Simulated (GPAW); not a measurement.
# NbB2 (P6/mmm) in GPAW: band structure with BLYP

Aim: the band structure of NbB2 with BLYP.

Program: GPAW 26.7.0. These are calculated values, not measurements. Logs are shortened: lines on timing, memory, paths and dates and some standing lists are left out, and cuts for length are marked. The log counts tension as positive stress, the text compression.

## Step 1: The crystal as given

The structure is hexagonal, space group P6/mmm (No. 191). The conventional cell has a = 3.086 Å, b = 3.086 Å, c = 3.306 Å, α = 90.00°, β = 90.00°, γ = 120.00°. Nb (site symmetry 6/mmm) is surrounded by 12 B at 2.43 Å. B (site symmetry -6m2) is surrounded by 3 B at 1.78 Å.

## Step 2: Band structure, BLYP

Input file run.py:

```python
from ase.dft.bandgap import bandgap
from ase.io import read, write
from ase.units import GPa
from gpaw import GPAW, PW, setup_paths

setup_paths.insert(0, '.')

atoms = read('POSCAR')

calc = GPAW(mode=PW(800),
            xc='BLYP',
            kpts={'size': (10, 10, 8), 'gamma': True},
            occupations={'name': 'fermi-dirac', 'width': 0.05},
            nbands=21,
            convergence={'density': 1e-05, 'energy': 1e-05},
            eigensolver='davidson',
            maxiter=150,
            txt='gpaw.txt')
atoms.calc = calc
energy = atoms.get_potential_energy()
forces = atoms.get_forces()
stress = atoms.get_stress()
calc.write('gs.gpw')
write('result.traj', atoms)
print(f'Energy: {energy:.6f} eV')
print('Forces (eV/A):')
print(forces.round(4))
print('Stress (GPa):', (stress / GPa).round(3))
print('Fermi level:', round(calc.get_fermi_level(), 4), 'eV')
print(f'Gap: {bandgap(calc)[0]:.4f} eV, direct: {bandgap(calc, direct=True)[0]:.4f} eV')

path = atoms.cell.bandpath('GMKGALHA,LM,KH', npoints=80, eps=1e-4)
bs_calc = calc.fixed_density(kpts=path, symmetry='off', nbands=31,
                             convergence={'bands': 'CBM+6.0', 'eigenstates': 1e-6}, txt='bands.txt')
bs = bs_calc.band_structure()
bs.write('bs.json')
print(f'Gap on the path: {bandgap(bs_calc)[0]:.4f} eV')
```

Input file POSCAR:

```
NbB2
1.0
    3.0860000000      0.0000000000      0.0000000000
   -1.5430000000      2.6725543961      0.0000000000
    0.0000000000      0.0000000000      3.3060000000
Nb B
1 2
Direct
    0.0000000000      0.0000000000      0.0000000000
    0.6666666667      0.3333333333      0.5000000000
    0.3333333333      0.6666666667      0.5000000000
```

Potentials or basis: PAW data sets generated in the run's folder for this functional, pw.

Launch:

```sh
> gpaw-setup -f BLYP B Nb
> OMP_NUM_THREADS=1 python run.py
```

gpaw.txt:

```text
__  _  _
 | _ |_)|_||  |
 |__||  | ||/\| - 26.7.0

Input parameters:
  mode=PW(ecut=800.0),
  convergence={'density': 1e-05, 'energy': 1e-05},
  eigensolver=Davidson(niter=2),
  kpts=MonkhorstPack(size=(10, 10, 8), gamma=True),
  maxiter=150,
  nbands=21,
  occupations=Occupations(name='fermi-dirac', width=0.05),
  xc=XC(name='BLYP')

Diagonalizing LCAO Hamiltonian
Converting LCAO to pw mode

         B  B

       Nb

Atoms  # Å, Bohr magnetons
|   | symbol |         x |        y |        z |    initial magnetic moments |
|---|--------|-----------|----------|----------|-----------------------------|
| 0 |     Nb |  0.000000 | 0.000000 | 0.000000 | ( 0.0000,  0.0000,  0.0000) |
| 1 |      B |  1.543000 | 0.890851 | 1.653000 | ( 0.0000,  0.0000,  0.0000) |
| 2 |      B | -0.000000 | 1.781703 | 1.653000 | ( 0.0000,  0.0000,  0.0000) |

Unit cell  # Å
| periodic |         x |        y |        z |  lengths |     angles |
|----------|-----------|----------|----------|----------|------------|
|      yes |  3.086000 | 0.000000 | 0.000000 | 3.086000 |  90.000000 |
|      yes | -1.543000 | 2.672554 | 0.000000 | 3.086000 |  90.000000 |
|      yes |  0.000000 | 0.000000 | 3.306000 | 3.306000 | 120.000000 |

Number of symmetries: 24
Symmetry operations  # r_c * U_cc + t_c -> r_c
|    | kind |            matrix            |
|----|------|------------------------------|
|  0 |  σ   |  1, 1, 0,  0,-1, 0,  0, 0, 1 |
|  1 |  C2  |  1, 1, 0,  0,-1, 0,  0, 0,-1 |
|  2 |  C6  |  1, 1, 0, -1, 0, 0,  0, 0, 1 |
|  3 |  S6  |  1, 1, 0, -1, 0, 0,  0, 0,-1 |
|  4 |  E   |  1, 0, 0,  0, 1, 0,  0, 0, 1 |
|  5 |  σ   |  1, 0, 0,  0, 1, 0,  0, 0,-1 |
|  6 |  σ   |  1, 0, 0, -1,-1, 0,  0, 0, 1 |
|  7 |  C2  |  1, 0, 0, -1,-1, 0,  0, 0,-1 |
|  8 |  σ   |  0, 1, 0,  1, 0, 0,  0, 0, 1 |
|  9 |  C2  |  0, 1, 0,  1, 0, 0,  0, 0,-1 |
| 10 |  C3  |  0, 1, 0, -1,-1, 0,  0, 0, 1 |
| 11 |  S3  |  0, 1, 0, -1,-1, 0,  0, 0,-1 |
| 12 |  C6  |  0,-1, 0,  1, 1, 0,  0, 0, 1 |
| 13 |  S6  |  0,-1, 0,  1, 1, 0,  0, 0,-1 |
| 14 |  σ   |  0,-1, 0, -1, 0, 0,  0, 0, 1 |
| 15 |  C2  |  0,-1, 0, -1, 0, 0,  0, 0,-1 |
| 16 |  σ   | -1, 0, 0,  1, 1, 0,  0, 0, 1 |
| 17 |  C2  | -1, 0, 0,  1, 1, 0,  0, 0,-1 |
| 18 |  C2  | -1, 0, 0,  0,-1, 0,  0, 0, 1 |
| 19 |  i   | -1, 0, 0,  0,-1, 0,  0, 0,-1 |
| 20 |  C3  | -1,-1, 0,  1, 0, 0,  0, 0, 1 |
| 21 |  S3  | -1,-1, 0,  1, 0, 0,  0, 0,-1 |
| 22 |  σ   | -1,-1, 0,  0, 1, 0,  0, 0, 1 |
| 23 |  C2  | -1,-1, 0,  0, 1, 0,  0, 0,-1 |

BZ-sampling:
  Number of BZ points: 800
  Number of IBZ points: 70

  Monkhorst-Pack size: [10, 10, 8]
  Monkhorst-Pack shift: [0.05, 0.05, 0.0625]

K-points  # in reciprocal-cell coordinates
|     |                                coordinates |     weight |
|-----|--------------------------------------------|------------|
|   0 | (  0.00000000,   0.00000000,   0.00000000) | 0.00125000 |
|   1 | (  0.00000000,   0.00000000,   0.12500000) | 0.00250000 |
|   2 | (  0.00000000,   0.00000000,   0.25000000) | 0.00250000 |
|   3 | (  0.00000000,   0.00000000,   0.37500000) | 0.00250000 |
|   4 | (  0.00000000,   0.00000000,   0.50000000) | 0.00125000 |
|   5 | (  0.10000000,   0.00000000,   0.00000000) | 0.00750000 |
|   6 | (  0.10000000,   0.00000000,   0.12500000) | 0.01500000 |
|   7 | (  0.10000000,   0.00000000,   0.25000000) | 0.01500000 |
|   8 | (  0.10000000,   0.00000000,   0.37500000) | 0.01500000 |
|   9 | (  0.10000000,   0.00000000,   0.50000000) | 0.00750000 |
| ... |                                            |            |
|  69 | (  0.50000000,   0.50000000,   0.50000000) | 0.00375000 |

Plane wave coefficients: 1419
Cutoff: 800.0 eV

Spin-components: 1 (collinear spins)
Bands:           21
Projectors:      16
Spin-degeneracy: 2
Datatype:        complex128

Parallelization:
  kpt:    1
  domain: 1
  band:   1

Density:
  Valence electrons: 19.0
  Components: 1
  Grid points: [21 21 24]
  Charge: 0.0  # |e|

Potential:
  Grid points: [21 21 24]

species:
  Nb:
    name:    Niobium
    Z:       41.0
    valence: 13
    core:    28
    charge:  0.0  # [|e|]
    compensation charges:
      type: gauss
      rc: 0.40  # [Å]
      lmax: 2
    cutoffs:
      filter: 2.35  # [Å]
      core: 1.51  # [Å]
    projectors
    | kind |    occ | energy [eV] | rcut [Å] |
    |------|--------|-------------|----------|
    |   4s |  2.000 |     -58.244 |    1.323 |
    |   5s |  1.000 |      -3.926 |    1.323 |
    |   4p |  6.000 |     -34.375 |    1.323 |
    |   5p |  0.000 |      -1.062 |    1.323 |
    |   4d |  4.000 |      -2.919 |    1.244 |
    |    d |        |      24.292 |    1.244 |

    Using partial waves for Nb as LCAO basis

  B:
    name:    Boron
    Z:       5.0
    valence: 3
    core:    2
    charge:  0.0  # [|e|]
    compensation charges:
      type: gauss
      rc: 0.20  # [Å]
      lmax: 2
    cutoffs:
      filter: 1.14  # [Å]
      core: 1.38  # [Å]
    projectors
    | kind |    occ | energy [eV] | rcut [Å] |
    |------|--------|-------------|----------|
    |   2s |  2.000 |      -9.302 |    0.635 |
    |   2p |  1.000 |      -3.537 |    0.635 |
    |    s |        |      17.909 |    0.635 |
    |    p |        |      23.675 |    0.635 |
    |    d |        |       0.000 |    0.635 |

    Using partial waves for B as LCAO basis

Reference energy: -105261.578949  # eV

eigensolver:
  Davidson
  Converge bands: occupied
  niter=2

density mixing:
  MSR1-Mixer
  Pratt-step length: 0.05
  Maximum mixing coefficient: 0.75
  Old densities: 10
  SVD Regularization: 0.005
  Good broyden scale: 1.0
  Trust region scale: 1.0
  Backstep threshold: 4.0
  History deletion threshold: 6.0
  Fourier metric: weight=20.0, sigma=0.015

occupation numbers:
  Fermi-Dirac:
    width: 0.0500  # eV

poisson solver:
  ecut: 6400.0  # eV

xc functional:
  name: BLYP with 2 nearest neighbor stencil

convergence criteria:
- Maximum integral of absolute [dens]ity change: 1e-05 electrons / valence electron
- Maximum [total energy] change in last 3 cyles: 1e-05 eV / valence electron
- Maximum integral of absolute [eigenst]ate change: 4e-08 eV^2 / valence electron
maximum number of iterations: 150

SCF iterations
|iter     | |      energy | eigst |  dens |
|---------|-|-------------|-------|-------|
|iter:   1| |  -26.186153 | +0.20 |       |
|iter:   2| |  -25.164134 | -1.67 | -0.78 |
|iter:   3| |  -22.635860 | -1.00 | -0.84 |
|iter:   4| |  -22.609474 | -3.07 | -1.67 |
|iter:   5| |  -22.612923 | -3.33 | -1.95 |
|iter:   6| |  -22.612984 | -4.65 | -2.74 |
|iter:   7| |  -22.613010c| -5.37 | -3.19 |
|iter:   8| |  -22.613011c| -7.01 | -4.16 |
|iter:   9| |  -22.613011c| -7.91c| -4.51 |
|iter:  10| |  -22.613011c| -9.40c| -5.49c|

Converged in 10 steps
Energy contributions relative to reference atoms: (reference = -105261.578949)

Energy contributions:
  Kinetic:          21.782993
  Coulomb:         -22.702077
  Zero:             -0.093052
  External:          0.000000
  Xc:              -21.595976
  Entropy:          -0.009802
  Spinorbit:         0.000000
  ----------------------------
  Free energy:     -22.617912
  Extrapolated:    -22.613011

dipole moment: (-5.625443, -9.743552, -12.052957)  # |e|*Ang

Fermi level: 14.542
Eigenvalues  # (at kpt = [0.000, 0.000, 0.000])
| band index |      eig [eV] | occ [0-2] |
|------------|---------------|-----------|
|          0 |       -41.330 |     2.000 |
|          1 |       -17.541 |     2.000 |
|          2 |       -17.079 |     2.000 |
|          3 |       -17.079 |     2.000 |
|          4 |         0.335 |     2.000 |
|          5 |        10.226 |     2.000 |
[... 9 lines left out ...]
|         15 |        19.092 |     0.000 |
|         16 |        22.098 |     0.000 |
|        ... |               |           |
|         20 |        43.354 |     0.000 |

No gap
No difference between direct/indirect transitions

Forces  # eV/Ang
|        x |        y |       z |
|----------|----------|---------|
| -0.00000 |  0.00000 | 0.00000 |  # Nb   0
|  0.00000 |  0.00000 | 0.00000 |  # B    1
| -0.00000 | -0.00000 | 0.00000 |  # B    2

Stress tensor  # eV/Ang^3
|         x |         y |         z |
|-----------|-----------|-----------|
| -0.073976 |  0.000000 |  0.000000 |
| -0.000000 | -0.073976 |  0.000000 |
|  0.000000 |  0.000000 | -0.099879 |

# Writing to gs.gpw (mode='')
```

Run time: 84 s. Hardware: 1 thread of Intel Xeon Platinum 8259CL at 2.50GHz (Skylake/Cascade Lake), shared host; peak memory 0.3 GiB.

What came out:

| Quantity | Value |
| --- | --- |
| Free energy | -22.6179 eV |
| Pressure | 13.2 GPa |
| Band gap along the path | none (metal or under the smearing width) |

Levels at the corners of the path, in eV from the Fermi level:
| point | band 7 | band 8 | band 9 | band 10 | band 11 | band 12 |
| --- | --- | --- | --- | --- | --- | --- |
| Γ | -4.32 | -4.13 | -3.13 | 1.27 | 1.27 | 3.06 |
| M | -5.20 | -4.32 | -4.25 | 0.35 | 1.76 | 2.55 |
| K | -8.36 | -3.76 | -3.76 | 0.08 | 0.08 | 1.12 |
| Γ | -4.32 | -4.13 | -3.13 | 1.27 | 1.27 | 3.06 |
| A | -2.03 | -2.03 | -1.68 | -1.68 | -1.13 | -1.13 |
| L | -6.24 | -5.70 | -3.27 | 2.13 | 2.92 | 3.81 |
| H | -6.11 | -4.21 | -4.21 | 2.20 | 4.59 | 4.59 |
| A | -2.03 | -2.03 | -1.68 | -1.68 | -1.13 | -1.13 |
| L | -6.24 | -5.70 | -3.27 | 2.13 | 2.92 | 3.81 |
| M | -5.20 | -4.32 | -4.25 | 0.35 | 1.76 | 2.55 |
| K | -8.36 | -3.76 | -3.76 | 0.08 | 0.08 | 1.12 |
| H | -6.11 | -4.21 | -4.21 | 2.20 | 4.59 | 4.59 |
